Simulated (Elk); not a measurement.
# PtSe2: responses from an all-electron ground state

Aim: an all-electron ground state, then a pass on a fine mesh and the responses that follow from it, each started from the saved state. Runs: reference run (Elk).

The COD entry's cell or inner coordinates are ideal or old and differ from later refinements, so a difference from it is no clean test against experiment.

Program: Elk 11.2.3 (patched build). Level of theory: DFT PBEsol, all-electron APW+lo, scalar-relativistic unless said. These are calculated values, not measurements.

## Step 1: The structure to begin with

Symmetry: P-3m1, No. 164, trigonal system. Conventional cell: a = 3.724 Å, b = 3.724 Å, c = 5.062 Å, α = 90.00°, β = 90.00°, γ = 120.00°. Pt (site symmetry -3m) is surrounded by 6 Se at 2.49 Å. Around Se (site symmetry 3m) lie 3 Pt at 2.49 Å.

Structure file:

```
Pt Se
1.0
     3.72400    0.00000    0.00000
    -1.86200    3.22508    0.00000
     0.00000    0.00000    5.06200
Pt Se
1 2
Direct
  0.00000 0.00000 0.00000
  0.33333 0.66667 0.25000
  0.66667 0.33333 0.75000
```

Cartesian axes are those of the input's lattice vectors. The structure goes back to a database entry.

## Step 2: Reference run, ground state, Elk

File elk.in:

```
tasks
  0

xctype
  22

rgkmax
  7.5

gmaxvr
  14.0

lmaxapw
  9

lmaxo
  7

lmaxi
  2

nrmtscf
  1.5

lradstp
  4

nempty
  5

epspot
  1e-06

epsengy
  0.0001

maxscl
  150

swidth
  0.001

sppath
  './'

avec
  7.03734008811 0.00000000000 0.00000000000
  -3.51867004405 6.09451529138 0.00000000000
  0.00000000000 0.00000000000 9.56579364286

atoms
  2
  'Pt.in'
  1
  0.000000000000 0.000000000000 0.000000000000   0.000 0.000 0.000
  'Se.in'
  2
  0.333333333333 0.666666666667 0.250000000000   0.000 0.000 0.000
  0.666666666667 0.333333333333 0.750000000000   0.000 0.000 0.000

ngridk
  8 8 6
```

The species files are Elk's own, with muffin-tin radii of Se 2, Pt 2.33 bohr.

The run is started by

```bash
$ OMP_NUM_THREADS=2 elk
```

The terminal shows:

```text
┌─────────────────────────────────┐
│ Elk code version 11.2.3 started │
└─────────────────────────────────┘

Info(readinput): the functional depends on the density's gradient
 twice the muffin-tin radial points are taken where nrmtscf is not given

┌──────────────────┐
│ Current task : 0 │
└──────────────────┘

Warning(gndstate): core states of species 1 leak from the muffin-tin :   0.1797379999E-02

Warning(gndstate): core states of species 2 leak from the muffin-tin :   0.7991484827E-03

┌──────────────────┐
│ Elk code stopped │
└──────────────────┘
```

INFO.OUT:

```text
┌─────────────────────────┐
│ Elk code version 11.2.3 │
└─────────────────────────┘

All units are atomic (Hartree, Bohr, etc.)

┌─────────────────────────────────────────────────┐
│ Ground-state run starting from atomic densities │
└─────────────────────────────────────────────────┘

Lattice vectors :
   7.037340088       0.000000000       0.000000000
  -3.518670044       6.094515291       0.000000000
   0.000000000       0.000000000       9.565793643

Reciprocal lattice vectors :
  0.8928352515      0.5154786728      -0.000000000
   0.000000000       1.030957346       0.000000000
   0.000000000      -0.000000000      0.6568388930

Unit cell volume      :    410.2690146
Brillouin zone volume :   0.6046038200

Muffin-tin inner radius fraction :   0.1000000000E-01

Nuclei treated as point charges

Species : 1 (Pt)
 parameters loaded from : Pt.in
 name : platinum
 nuclear charge    :   -78.00000000
 electronic charge :    78.00000000
 atomic mass :    355605.4401
 muffin-tin radius :    2.330000000
 number of radial points in muffin-tin :   1049
 inner part over the whole radius :   0.9933607730E-02
 number on inner part of muffin-tin    :    757
 approximate nuclear radius :   0.1029052813E-03
 number of mesh points to nuclear radius :    414
 atomic positions (lattice), magnetic fields (Cartesian) :
  1 :   0.00000000  0.00000000  0.00000000    0.00000000  0.00000000  0.00000000

Species : 2 (Se)
 parameters loaded from : Se.in
 name : selenium
 nuclear charge    :   -34.00000000
 electronic charge :    34.00000000
 atomic mass :    143935.2749
 muffin-tin radius :    2.000000000
 number of radial points in muffin-tin :    749
 inner part over the whole radius :   0.9894802046E-02
 number on inner part of muffin-tin    :    533
 approximate nuclear radius :   0.7785908700E-04
 number of mesh points to nuclear radius :    274
 atomic positions (lattice), magnetic fields (Cartesian) :
  1 :   0.33333333 -0.33333333  0.25000000    0.00000000  0.00000000  0.00000000
  2 :  -0.33333333  0.33333333 -0.25000000    0.00000000  0.00000000  0.00000000

Total number of atoms per unit cell :    3
Total muffin-tin volume :    120.0060622
 ratio of muffin-tin to unit cell volume :   0.2925057900

Spin treatment :
 spin-unpolarised

Number of Bravais lattice symmetries :   24
Number of crystal symmetries         :   12
Crystal has inversion symmetry
Real symmetric eigensolver will be used

k-point grid :      8     8     6
k-point offset :    0.000000000       0.000000000       0.000000000
k-point set is reduced with full crystal symmetry group
Total number of k-points :       50

Muffin-tin radius times maximum |G+k| :    7.500000000
 using average radius
Maximum |G+k| for APW functions       :    3.554502370
Maximum (1/2)|G+k|²                   :    6.317243548
Maximum |G| for potential and density :    14.00000000
Constant for pseudocharge density :    8
 order of it for each species :   15  15
 order of it for pair densities of each species (exact exchange by exxq0 0: 16) :   14  10
Radial integration step length :    4

G-vector grid sizes :     32    32    45
Number of G-vectors :    19111

Maximum angular momentum used for
 APW functions            :    9
 outer part of muffin-tin :    7
 inner part of muffin-tin :    2

Total nuclear charge    :   -146.0000000
Total core charge       :    84.00000000
Total valence charge    :    62.00000000
Total excess charge     :    0.000000000
Total electronic charge :    146.0000000

Effective Wigner radius, rₛ :   0.8754051241

Number of empty states         :     15
Total number of valence states :     47
Total number of core states    :     84

Third-order local-orbitals added for an l without core states : T
Total number of local-orbitals :     78

Exchange-correlation functional :     22     0     0
 PBEsol, Phys. Rev. Lett. 100, 136406 (2008)
 gradient requirement :    1
 generalised gradient approximation (GGA)

Smearing type :    3
 Fermi-Dirac
Smearing width :   0.1000000000E-02
Effective electronic temperature (K) :    315.7750248

Mixing type :    3
 Broyden mixing, J. Phys. A: Math. Gen. 17, L317 (1984)

Kohn-Sham potential initialised from atomic data

┌──────────────────────────────┐
│ Self-consistent loop started │
└──────────────────────────────┘

┌─────────────────┐
│ Loop number : 1 │
└─────────────────┘

Energies :
 Fermi                       :     0.20133402221006
 sum of occupied eigenvalues :     -14152.144670359
 electron kinetic            :      26064.005579902
 core electron kinetic       :      24832.724467755
 Coulomb                     :     -48839.246595805
 Coulomb potential           :     -39544.681137507
 nuclear-nuclear             :     -1996.0605392527
 electron-nuclear            :     -54176.922093124
 Hartree                     :      7333.7360365723
 Madelung                    :     -29066.906027051
 xc potential                :     -671.46911275443
 exchange                    :     -515.12764400327
 correlation                 :     -9.1953809542634
 electron entropic           :    -0.89263159464287E-07
 total energy                :     -23299.564040949

Density of states at Fermi energy :   0.9206092946E-02
 (states/Hartree/unit cell)

Estimated indirect band gap :   0.1670009284E-01
 from k-point 1 to k-point 32
Estimated direct band gap   :   0.3217607278E-01
 at k-point 32

Charges :
 core                        :    84.00000000
 valence                     :    62.00000000
 interstitial                :    8.068973164
 muffin-tins (core leakage)
  species : 1 (Pt)
   atom 1                    :    75.29739748     (  0.1976522259E-02)
  species : 2 (Se)
   atom 1                    :    31.31681468     (  0.8144795428E-03)
   atom 2                    :    31.31681468     (  0.8144795428E-03)
 total in muffin-tins        :    137.9310268
 total calculated charge     :    145.9968288
 total charge                :    146.0000000
 error                       :   0.3171150136E-02

[... loops left out ...]

┌──────────────────┐
│ Loop number : 15 │
└──────────────────┘

Energies :
 Fermi                       :     0.31054025786216
 sum of occupied eigenvalues :     -14142.016583784
 electron kinetic            :      26074.805122265
 core electron kinetic       :      24833.486730193
 Coulomb                     :     -48848.701530841
 Coulomb potential           :     -39526.271122909
 nuclear-nuclear             :     -1996.0605392527
 electron-nuclear            :     -54214.583285202
 Hartree                     :      7361.9422936136
 Madelung                    :     -29085.565969387
 xc potential                :     -690.55058313975
 exchange                    :     -515.68197068502
 correlation                 :     -9.2035036215144
 electron entropic           :    -0.93084716670976E-04
 total energy                :     -23298.781975967

Density of states at Fermi energy :    28.64057767
 (states/Hartree/unit cell)

Estimated indirect band gap :   0.7265332747E-02
 from k-point 2 to k-point 10
Estimated direct band gap   :   0.2619670976E-01
 at k-point 32

Charges :
 core                        :    84.00000000
 valence                     :    62.00000000
 interstitial                :    7.674168976
 muffin-tins (core leakage)
  species : 1 (Pt)
   atom 1                    :    75.93988293     (  0.1797379999E-02)
  species : 2 (Se)
   atom 1                    :    31.19297405     (  0.7991484827E-03)
   atom 2                    :    31.19297405     (  0.7991484827E-03)
 total in muffin-tins        :    138.3258310
 total calculated charge     :    145.9970544
 total charge                :    146.0000000
 error                       :   0.2945591760E-02

┌──────────────────────────────┐
│ Self-consistent loop stopped │
└──────────────────────────────┘

Warning : core states of species 1 leak from the muffin-tin :   0.1797379999E-02

Warning : core states of species 2 leak from the muffin-tin :   0.7991484827E-03

Wrote STATE.OUT
```

Run time: 31 s. Hardware: 2 threads of Arm Neoverse V1, shared host; peak memory 0.11 GiB.

No gap on this mesh.

## Step 3: Reference run, fine mesh, Elk

Edit elk.in of step 2 so:

```diff
@@ -1,3 +1,4 @@
 tasks
-  0
+  1
+  120
 
@@ -28,3 +29,3 @@
 nempty
-  5
+  15
 
@@ -37,3 +38,3 @@
 maxscl
-  150
+  1
 
@@ -41,2 +42,8 @@
   0.001
+
+lorbcnd
+  .true.
+
+nxlo
+  3
 
@@ -61,2 +68,2 @@
 ngridk
-  8 8 6
+  12 12 8
```

The run is started by

```bash
$ OMP_NUM_THREADS=2 elk
```

Standard output:

```text
┌─────────────────────────────────┐
│ Elk code version 11.2.3 started │
└─────────────────────────────────┘

Info(readinput): the functional depends on the density's gradient
 twice the muffin-tin radial points are taken where nrmtscf is not given

┌──────────────────┐
│ Current task : 1 │
└──────────────────┘

Warning(gndstate): core states of species 1 leak from the muffin-tin :   0.1797379984E-02

Warning(gndstate): core states of species 2 leak from the muffin-tin :   0.7991484800E-03

┌────────────────────┐
│ Current task : 120 │
└────────────────────┘

Info(writepmat):
 momentum matrix elements written to file PMAT.OUT

┌──────────────────┐
│ Elk code stopped │
└──────────────────┘
```

INFO.OUT:

```text
┌─────────────────────────┐
│ Elk code version 11.2.3 │
└─────────────────────────┘

All units are atomic (Hartree, Bohr, etc.)

┌──────────────────────────────────────────┐
│ Ground-state run resuming from STATE.OUT │
└──────────────────────────────────────────┘

Lattice vectors :
   7.037340088       0.000000000       0.000000000
  -3.518670044       6.094515291       0.000000000
   0.000000000       0.000000000       9.565793643

Reciprocal lattice vectors :
  0.8928352515      0.5154786728      -0.000000000
   0.000000000       1.030957346       0.000000000
   0.000000000      -0.000000000      0.6568388930

Unit cell volume      :    410.2690146
Brillouin zone volume :   0.6046038200

Muffin-tin inner radius fraction :   0.1000000000E-01

Nuclei treated as point charges

Species : 1 (Pt)
 parameters loaded from : Pt.in
 name : platinum
 nuclear charge    :   -78.00000000
 electronic charge :    78.00000000
 atomic mass :    355605.4401
 muffin-tin radius :    2.330000000
 number of radial points in muffin-tin :   1049
 inner part over the whole radius :   0.9933607730E-02
 number on inner part of muffin-tin    :    757
 approximate nuclear radius :   0.1029052813E-03
 number of mesh points to nuclear radius :    414
 atomic positions (lattice), magnetic fields (Cartesian) :
  1 :   0.00000000  0.00000000  0.00000000    0.00000000  0.00000000  0.00000000

Species : 2 (Se)
 parameters loaded from : Se.in
 name : selenium
 nuclear charge    :   -34.00000000
 electronic charge :    34.00000000
 atomic mass :    143935.2749
 muffin-tin radius :    2.000000000
 number of radial points in muffin-tin :    749
 inner part over the whole radius :   0.9894802046E-02
 number on inner part of muffin-tin    :    533
 approximate nuclear radius :   0.7785908700E-04
 number of mesh points to nuclear radius :    274
 atomic positions (lattice), magnetic fields (Cartesian) :
  1 :   0.33333333 -0.33333333  0.25000000    0.00000000  0.00000000  0.00000000
  2 :  -0.33333333  0.33333333 -0.25000000    0.00000000  0.00000000  0.00000000

Total number of atoms per unit cell :    3
Total muffin-tin volume :    120.0060622
 ratio of muffin-tin to unit cell volume :   0.2925057900

Spin treatment :
 spin-unpolarised

Number of Bravais lattice symmetries :   24
Number of crystal symmetries         :   12
Crystal has inversion symmetry
Real symmetric eigensolver will be used

k-point grid :     12    12     8
k-point offset :    0.000000000       0.000000000       0.000000000
k-point set is reduced with full crystal symmetry group
Total number of k-points :      131

Muffin-tin radius times maximum |G+k| :    7.500000000
 using average radius
Maximum |G+k| for APW functions       :    3.554502370
Maximum (1/2)|G+k|²                   :    6.317243548
Maximum |G| for potential and density :    14.00000000
Constant for pseudocharge density :    8
 order of it for each species :   15  15
 order of it for pair densities of each species (exact exchange by exxq0 0: 16) :   14  10
Radial integration step length :    4

G-vector grid sizes :     32    32    45
Number of G-vectors :    19111

Maximum angular momentum used for
 APW functions            :    9
 outer part of muffin-tin :    7
 inner part of muffin-tin :    2

Total nuclear charge    :   -146.0000000
Total core charge       :    84.00000000
Total valence charge    :    62.00000000
Total excess charge     :    0.000000000
Total electronic charge :    146.0000000

Effective Wigner radius, rₛ :   0.8754051241

Number of empty states         :     45
Total number of valence states :     77
Total number of core states    :     84

Conduction state local-orbitals added automatically
Third-order local-orbitals added for an l without core states : F
Total number of local-orbitals :    340

Exchange-correlation functional :     22     0     0
 PBEsol, Phys. Rev. Lett. 100, 136406 (2008)
 gradient requirement :    1
 generalised gradient approximation (GGA)

Smearing type :    3
 Fermi-Dirac
Smearing width :   0.1000000000E-02
Effective electronic temperature (K) :    315.7750248

Mixing type :    3
 Broyden mixing, J. Phys. A: Math. Gen. 17, L317 (1984)

Potential read in from STATE.OUT

┌──────────────────────────────┐
│ Self-consistent loop started │
└──────────────────────────────┘

┌─────────────────┐
│ Loop number : 1 │
└─────────────────┘

Reached self-consistent loops maximum

Energies :
 Fermi                       :     0.30836170598192
 sum of occupied eigenvalues :     -14142.016979550
 electron kinetic            :      26074.884663561
 core electron kinetic       :      24833.485862508
 Coulomb                     :     -48848.781056395
 Coulomb potential           :     -39526.213075454
 nuclear-nuclear             :     -1996.0605392527
 electron-nuclear            :     -54214.797819165
 Hartree                     :      7362.0773020225
 Madelung                    :     -29085.674518668
 xc potential                :     -690.68856765657
 exchange                    :     -515.68505369564
 correlation                 :     -9.2035393527211
 electron entropic           :    -0.70015320693674E-04
 total energy                :     -23298.785055898

Density of states at Fermi energy :    21.67438511
 (states/Hartree/unit cell)

Estimated indirect band gap :   0.6932479979E-03
 from k-point 20 to k-point 59
Estimated direct band gap   :   0.3037323803E-01
 at k-point 59

Charges :
 core                        :    84.00000000
 valence                     :    62.00000000
 interstitial                :    7.673580583
 muffin-tins (core leakage)
  species : 1 (Pt)
   atom 1                    :    75.93881206     (  0.1797379984E-02)
  species : 2 (Se)
   atom 1                    :    31.19380368     (  0.7991484800E-03)
   atom 2                    :    31.19380368     (  0.7991484800E-03)
 total in muffin-tins        :    138.3264194
 total calculated charge     :    145.9970441
 total charge                :    146.0000000
 error                       :   0.2955909171E-02

┌──────────────────────────────┐
│ Self-consistent loop stopped │
└──────────────────────────────┘

Warning : core states of species 1 leak from the muffin-tin :   0.1797379984E-02

Warning : core states of species 2 leak from the muffin-tin :   0.7991484800E-03
```

Wall time 28 s (2 threads of Arm Neoverse V1, shared host); peak memory 0.29 GiB.

No gap on this mesh.

## Step 4: Reference run, optics, Elk

Edit elk.in of step 3 so:

```diff
@@ -1,4 +1,3 @@
 tasks
-  1
-  120
+  121
 
@@ -38,6 +37,6 @@
 maxscl
-  1
+  150
 
 swidth
-  0.001
+  0.004
 
@@ -48,2 +47,5 @@
   3
+
+intraband
+  .true.
 
@@ -69 +71,10 @@
   12 12 8
+
+wplot
+  125 100 0
+  0.007350 0.926083
+
+optcomp
+  1 1
+  2 2
+  3 3
```

The run is started by

```bash
$ OMP_NUM_THREADS=2 elk
```

The terminal shows:

```text
┌─────────────────────────────────┐
│ Elk code version 11.2.3 started │
└─────────────────────────────────┘

Info(readinput): the functional depends on the density's gradient
 twice the muffin-tin radial points are taken where nrmtscf is not given

┌────────────────────┐
│ Current task : 121 │
└────────────────────┘

Info(dielectric):
 dielectric tensor written to EPSILON_ij.OUT
 optical conductivity written to SIGMA_ij.OUT
 plasma frequency written to PLASMA_ij.OUT
 for components
  i = 1, j = 1
  i = 2, j = 2
  i = 3, j = 3

┌──────────────────┐
│ Elk code stopped │
└──────────────────┘
```

Run time: 11 s. Hardware: 2 threads of Arm Neoverse V1, shared host; peak memory 0.06 GiB.

Dielectric function (independent particles; smoothed further over energy, so single values depart from the program's file; independent particles, no excitons); n, R and the loss function are for light polarised along x:

```
E (eV)  Re εxx  Im εxx  Re εzz  Im εzz     n      R   loss
   1.0   28.52   29.60   13.60   20.55  5.90  0.562  0.018
   2.0    4.73   25.97    6.65   13.82  3.95  0.553  0.037
   3.0   -4.75   17.32    0.09   13.61  2.57  0.573  0.054
   4.0   -2.88    7.48    0.84    5.75  1.60  0.475  0.116
   5.0    0.73    5.99    3.23    8.15  1.84  0.313  0.165
   6.0    0.98    6.86    0.09    6.94  1.99  0.332  0.143
   7.0   -0.60    6.98   -0.10    4.79  1.79  0.382  0.142
   8.0   -1.97    5.05    0.02    3.79  1.31  0.419  0.172
   9.0   -1.22    2.92    0.97    3.55  0.98  0.358  0.292
  10.0    0.31    3.02    0.67    3.65  1.29  0.219  0.328
  11.0    0.05    3.81    0.35    4.54  1.39  0.268  0.262
  12.0   -1.02    3.66   -0.70    3.34  1.18  0.342  0.253
  13.0   -1.30    2.49   -0.73    2.94  0.87  0.374  0.315
  14.0   -1.03    2.00   -0.73    2.34  0.78  0.350  0.396
  15.0   -1.04    1.75   -0.76    2.10  0.71  0.365  0.422
  16.0   -0.89    1.25   -0.87    1.59  0.57  0.381  0.530
  17.0   -0.58    1.07   -0.62    1.20  0.56  0.325  0.722
  18.0   -0.50    0.88   -0.38    1.09  0.51  0.331  0.853
  19.0   -0.35    0.69   -0.37    0.96  0.46  0.315  1.153
  20.0   -0.19    0.62   -0.27    0.74  0.48  0.266  1.470
  21.0   -0.04    0.49   -0.12    0.59  0.48  0.222  2.028
  22.0    0.10    0.48    0.05    0.57  0.54  0.158  1.993
  23.0    0.13    0.47    0.10    0.49  0.56  0.143  1.974
  24.0    0.23    0.41    0.22    0.45  0.59  0.108  1.851
  25.0    0.29    0.41    0.26    0.43  0.63  0.089  1.633
```

## Step 5: Reference run, nesting, Elk

Edit elk.in of step 4 so:

```diff
@@ -1,3 +1,4 @@
 tasks
-  121
+  105
+  10
 
@@ -48,5 +49,2 @@
 
-intraband
-  .true.
-
 sppath
@@ -73,8 +71,3 @@
 wplot
-  125 100 0
-  0.007350 0.926083
-
-optcomp
-  1 1
-  2 2
-  3 3
+  120 100 1
+  -0.3 0.3
```

The run is started by

```bash
$ OMP_NUM_THREADS=2 elk
```

The terminal shows:

```text
┌─────────────────────────────────┐
│ Elk code version 11.2.3 started │
└─────────────────────────────────┘

Info(readinput): the functional depends on the density's gradient
 twice the muffin-tin radial points are taken where nrmtscf is not given

┌────────────────────┐
│ Current task : 105 │
└────────────────────┘

Info(nesting):
 Nesting function N(q) written to NEST3D.OUT for plotting

 Total integrated nesting per unit volume written to NESTING.OUT

┌───────────────────┐
│ Current task : 10 │
└───────────────────┘

Info(writedos):
 Total density of states written to TDOS.OUT

 Partial density of states written to PDOS_Sss_Aaaaa.OUT
 for all species and atoms

 Spin-quantisation axis :    0.000000000       0.000000000       1.000000000

 Eigenvalues of a random matrix symmetrised with the site
 symmetries in the Yₗₘ basis written to ELMIREP.OUT for all
 species and atoms. Degenerate eigenvalues correspond to
 irreducible representations of each site symmetry group

 Interstitial density of states written to IDOS.OUT

 Fermi energy is at zero in plots

 DOS units are states/Hartree/unit cell

┌──────────────────┐
│ Elk code stopped │
└──────────────────┘
```

Wall time 18 s (2 threads of Arm Neoverse V1, shared host); peak memory 0.13 GiB.

Nesting function over its mean along lines of the zone:

```
line                              values
 Γ–M  4.21 2.56 1.13 0.57 0.35 0.58 0.92
 K–Γ            2.89 1.55 0.99 1.59 4.21
 Γ–A            4.21 2.22 0.63 0.20 0.10
 A–L  0.10 0.26 0.68 1.14 1.29 1.41 1.48
 H–A            0.07 0.44 1.26 0.55 0.10
 L–M            1.48 1.25 0.90 0.77 0.92
 H–K            0.07 0.17 0.64 1.84 2.89
```

[end of part 1 of 2]
